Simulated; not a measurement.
Input of a run:

The input input.yaml:

```yaml
crystal:
  lattice:
    - [0.0, 3.2333428, 3.2333428]
    - [3.2333428, 0.0, 3.2333428]
    - [3.2333428, 3.2333428, 0.0]
  atoms:
    - { symbol: Sn, position: [0.75, 0.75, 0.75] }
    - { symbol: Sn, position: [0.5, 0.5, 0.5] }
kpoints:
  mp_grid: { grid: [7, 7, 7] }
scf:
  occupations: { method: fermi_dirac, width: 0.05 }
hamiltonian:
  xc: pbesol
  pseudopotentials: { kind: all_electron, lapw: { basis_error: 0.001 } }
output:
  forces: true
  stress: true
relax:
  f_tol: 0.01
  max_steps: 60
  cell: { p_target: 30 }
```

Potentials or basis: all-electron LAPW, scalar-relativistic.

Launch:

```bash
$ dft run input.yaml --threads 1 --pin off --max-ram 3072MiB --backend cpu --events-out ev --progress --plain --runs-dir out
```

Task: What does it give for the relaxed cell?

Result: a = 4.146 Å, b = 4.146 Å, c = 4.146 Å, α = 60.00°, β = 60.00°, γ = 60.00°.

Task: What does it give for the relaxed volume?

Result: 25.19 Å³/atom.

Task: Predict the space group after relaxing (to 0.05 Å).

Result: Fd-3m (No. 227).

The path:
```csv
step,energy change (eV),largest force (eV/Å),volume (Å³)
1,0.0000,0.0000,67.61
2,0.3553,0.0000,58.19
3,1.4583,0.0000,49.70
4,1.3008,0.0000,50.51
5,1.3259,0.0000,50.38
6,1.3259,0.0000,50.38
```

Caveat: the volume moved by over 15 %.

The PBEsol cell relaxation behind this (2 atoms in its input) took 14 s (wall time) on one thread of Intel Xeon 6975P-C (Granite Rapids), with a peak memory of 0.34 GiB. The host was shared, and the program was a development build.
